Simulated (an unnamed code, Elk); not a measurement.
Band structure of Sr

```xyz
1
Lattice="0.0000 3.0423 3.0423 3.0423 0.0000 3.0423 3.0423 3.0423 0.0000" Properties=species:S:1:pos:R:3 pbc="T T T"
Sr    0.0000    0.0000    0.0000
```

The cell is COD entry 9008484, as deposited and not checked against the literature; nothing was relaxed.

The calculation used DFT, PBE, all-electron APW+lo, Dirac cores, scalar-relativistic bands with second-variational spin-orbit coupling in Elk 11.2.3 with local patches.

Sampling and basis: a Γ-centred 8×8×8 k mesh, Fermi–Dirac smearing of 0.0816 eV, R·Kmax = 8 on the mean sphere radius, lmax = 10, no spin polarisation; local orbitals for empty d or f shells were added to the species files; the unnamed code's LAPW agrees with Elk's plain run of this crystal in finding no gap (where the two part, Elk's levels and gaps are left out); second-variational spin–orbit splittings of p shells run somewhat low.

Points in fractions of the reciprocal vectors of this cell: Γ (0, 0, 0), X (0.5, 0, 0.5), U (0.625, 0.25, 0.625), K (0.375, 0.375, 0.75), L (0.5, 0.5, 0.5), W (0.5, 0.25, 0.75). The path joins them by straight lines in the order Γ–X–U–K–Γ–L–W–X; legs that retrace an earlier one aren't tabulated. Energies are in eV from the Fermi level.

(1) Metal or insulator at this level of theory?

(2) Tabulate bands 8 to 13, counted from the lowest band of the run, along the path.

Results:

(1) No gap opens: metallic or semimetallic.

(2) 
```
k (1/Å)  point  band 8  band 9  band 10  band 11  band 12  band 13
   0.00      Γ  -18.13   -3.58    -3.58     2.34     2.34     2.34
   0.21         -18.13   -3.37    -3.37     2.05     2.05     2.44
   0.41         -18.15   -2.77    -2.77     1.45     1.45     2.57
   0.62         -18.17   -1.90    -1.90     0.89     0.89     1.72
   0.83         -18.19   -0.99    -0.99     0.53     0.53     1.17
   1.03      X  -18.20   -0.58    -0.58     0.40     0.40     1.03
   1.15         -18.20   -0.52    -0.52     0.41     0.41     1.00
   1.28         -18.20   -0.33    -0.33     0.40     0.40     0.92
   1.40      U  -18.20   -0.05    -0.05     0.27     0.27     0.84
   1.56         -18.20    0.04     0.04     0.23     0.23     0.84
   1.71         -18.21    0.07     0.07     0.24     0.24     0.87
   1.87         -18.20    0.04     0.04     0.23     0.23     0.84
   2.03      K  -18.20   -0.05    -0.05     0.27     0.27     0.84
   2.25         -18.19   -0.59    -0.59     0.70     0.70     0.78
   2.47         -18.17   -1.70    -1.70     0.96     0.96     1.53
   2.69         -18.15   -2.68    -2.68     1.41     1.41     2.24
   2.91         -18.13   -3.34    -3.34     2.02     2.02     2.42
   3.13      Γ  -18.13   -3.58    -3.58     2.34     2.34     2.34
   3.30         -18.13   -3.42    -3.42     2.11     2.11     2.41
   3.48         -18.14   -2.97    -2.97     1.58     1.58     2.50
   3.66         -18.14   -2.30    -2.30     0.99     0.99     2.41
   3.84         -18.15   -1.53    -1.53     0.42     0.42     2.25
   4.02      L  -18.15   -1.08    -1.08     0.07     0.07     2.18
   4.20         -18.16   -0.90    -0.90     0.05     0.05     1.92
   4.38         -18.18   -0.42    -0.42     0.04     0.04     1.36
   4.57         -18.21    0.07     0.07     0.24     0.24     0.87
   4.75      W  -18.22    0.11     0.11     0.63     0.63     0.68
   4.92         -18.21   -0.12    -0.12     0.51     0.51     0.82
   5.09         -18.20   -0.45    -0.45     0.43     0.43     0.97
   5.27      X  -18.20   -0.58    -0.58     0.40     0.40     1.03
```

Wall time: unnamed code, 3.3 s on one thread of Intel Xeon Platinum 8581C (Emerald Rapids). The hosts were shared with other jobs. The unnamed code was a development build.
